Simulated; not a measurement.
**Relaxing YRh2**

Computed with DFT r2SCAN, scalar-relativistic, plane waves, PAW. (500 eV cutoff, 8×8×8 k-mesh, Gaussian smearing of 0.10 eV, no spin polarisation)

What was changed: uniaxial strain along a, with b, c and atoms relaxed: -2.0 %.

Command:

```bash
dft run input.yaml --threads 1 --pin off --max-ram 2560MiB --backend cpu --events-out ev --progress --plain --runs-dir out
```

Input:

```yaml
crystal:
  lattice:
    - [0.0, 3.6741432507, 3.6741432507]
    - [3.7678713948, -0.0468640721, 3.7210073228]
    - [3.7678713948, 3.7210073228, -0.0468640721]
  atoms:
    - { symbol: "Y", position: [0.5, 0.5, 0.5] }
    - { symbol: "Y", position: [0.75, 0.75, 0.75] }
    - { symbol: Rh, position: [0.125, 0.125, 0.125] }
    - { symbol: Rh, position: [0.625, 0.125, 0.125] }
    - { symbol: Rh, position: [0.125, 0.125, 0.625] }
    - { symbol: Rh, position: [0.125, 0.625, 0.125] }
basis:
  ecutwfc: 500
kpoints:
  mp_grid: { grid: [8, 8, 8] }
hamiltonian:
  xc: r2scan
scf:
  occupations: { method: gaussian, width: 0.1 }
output:
  forces: true
  stress: true
  eigenvalues: true
relax:
  adjacent_minimum: "off"
  f_tol: 0.008
  max_steps: 40
  cell: { stress_tol: 0.015, fix: [a, angles] }
```

F is the free energy. Steps run on the plane waves of an earlier cell, but the last one, and at times one on the way, on a freshly chosen basis, so a repeated geometry can differ a little in energy. The held parts of the cell keep their stress, so P needn't end at zero.

Steps:

| step | F − F(1) (eV) | largest force component (eV/Å) | V (Å³/atom) | P (GPa) |
| --- | --- | --- | --- | --- |
| 1 | 0.0000 | 0.124 | 17.387 | 1.81 |
| 2 | 0.0027 | 0.210 | 17.445 | 1.32 |
| 3 | -0.0018 | 0.003 | 17.439 | 1.33 |
| 4 | -0.0018 | 0.000 | 17.429 | 1.42 |
| 5 | -0.0019 | 0.000 | 17.429 | 1.42 |

Relaxed structure:

```cif
data_structure
_symmetry_space_group_name_H-M 'P 1'
_symmetry_Int_Tables_number 1
_cell_length_a 5.1960
_cell_length_b 5.3021
_cell_length_c 5.3021
_cell_angle_alpha 60.411
_cell_angle_beta 60.621
_cell_angle_gamma 60.621
_cell_volume 104.57
loop_
_atom_site_label
_atom_site_type_symbol
_atom_site_fract_x
_atom_site_fract_y
_atom_site_fract_z
_atom_site_occupancy
Y1 Y 0.50181 0.49826 0.49826 1
Y2 Y 0.74819 0.75174 0.75174 1
Rh1 Rh 0.12500 0.12500 0.12500 1
Rh2 Rh 0.62500 0.12500 0.12500 1
Rh3 Rh 0.12500 0.12500 0.62500 1
Rh4 Rh 0.12500 0.62500 0.12500 1
```

The structure is orthorhombic, space group Imma (No. 74). Conventional cell: a = 5.196 Å, b = 5.335 Å, c = 7.545 Å, α = 90.00°, β = 90.00°, γ = 90.00°. Y (site symmetry mm2) is surrounded by 12 Rh at 3.06 to 3.14 Å and 4 Y at 3.23 to 3.25 Å. Around Rh (site symmetry 2/m) lie 6 Rh at 2.60 to 2.65 Å. Rh (site symmetry 2/m) is surrounded by 6 Rh at 2.65 to 2.67 Å.

The run converged. It took 16 min on 1 thread of Arm Neoverse N1 (shared host), peak memory 1.1 GiB.